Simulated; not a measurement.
**BaCuGe under strain**

Method: DFT PBE, scalar-relativistic, plane waves, PAW. (420 eV cutoff, 12×12×8 k-mesh, Gaussian smearing of 0.10 eV, no spin polarisation)

Reference structure (relaxed):

```
CELL_PARAMETERS angstrom
4.28127 0.00000 0.00000
-2.14064 3.70769 0.00000
0.00000 0.00000 4.99502
ATOMIC_POSITIONS crystal
Ba 0.00000 0.00000 0.00000
Cu 0.33333 0.66667 0.50000
Ge 0.66667 0.33333 0.50000
```

Deformation: biaxial strain in the a-b plane, with the length and tilt of c and the atoms relaxed, all within the symmetry that the strain leaves. Energies are extrapolated to zero smearing.

```
strain (%)  ΔE (meV/atom) a (Å) b (Å) c (Å)
      -6.0           78.6  4.024  4.024  5.158
      -4.0           32.3  4.110  4.110  5.108
      -2.0            7.5  4.196  4.196  5.055
      +0.0            0.0  4.281  4.281  4.995
      +2.0            6.7  4.367  4.367  4.927
      +4.0           23.6  4.453  4.453  4.827
      +6.0           44.9  4.538  4.538  4.667
```

(1) What stiffness (1/V) d²E/dε² at zero strain does a cubic fit over all points give?

(2) How does the free axis c answer a small strain?

Answers

(1) A cubic fit gives (1/V) d²E/dε² = 207 GPa at zero strain (twice the biaxial modulus).

(2) Between the innermost points its strain is -0.64 times the applied one.

Wall-clock times with 3 atoms in the input, where recorded: PBE single point, 16 s; PBE cell relaxation (6 runs), 40 to 93 s each. They ran on one thread (processor not recorded). This isn't a like-for-like benchmark. The program was a development build.
